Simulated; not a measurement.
Ni:

```
CELL_PARAMETERS angstrom
0.00000 1.73757 1.73757
1.73757 0.00000 1.73757
1.73757 1.73757 0.00000
ATOMIC_POSITIONS crystal
Ni 0.00000 0.00000 0.00000
```

Base run:

* Program: an electronic-structure code
* Functional: PBE
* Potentials or basis: built-in PAW
* Cutoff: 420 eV (not typed: the program's choice for these potentials)
* k mesh: 11 × 11 × 11
* Occupations: fermi-dirac, width 0.05 eV
* Spin: collinear spin, ferromagnetic start
* Starting moments: [2.0] μB
* Fixed moment: 2 μB

Its results: pressure 38.1 GPa; site moments Ni +1.80 μB.

Q: The run is repeated on the same cell with these changes: fixed moment from 2 μB to 1 μB; moments at the start from [2.0] to [1.0]. What comes out?

A: Pressure 11.9 GPa; site moments Ni +1.01 μB.

Caveats: the total moment is fixed, so each spin has its own Fermi level; the thresholds are loose for stress; the pressure on the cell as given is tens of GPa (some runs).

Time and hardware: of two timed runs behind this (PBE single point), the shorter took 0.47 s of wall time and the longer 0.57 s, on 2 threads of Intel Xeon 6975P-C (Granite Rapids). The hosts were shared with other jobs. The program was a development build.
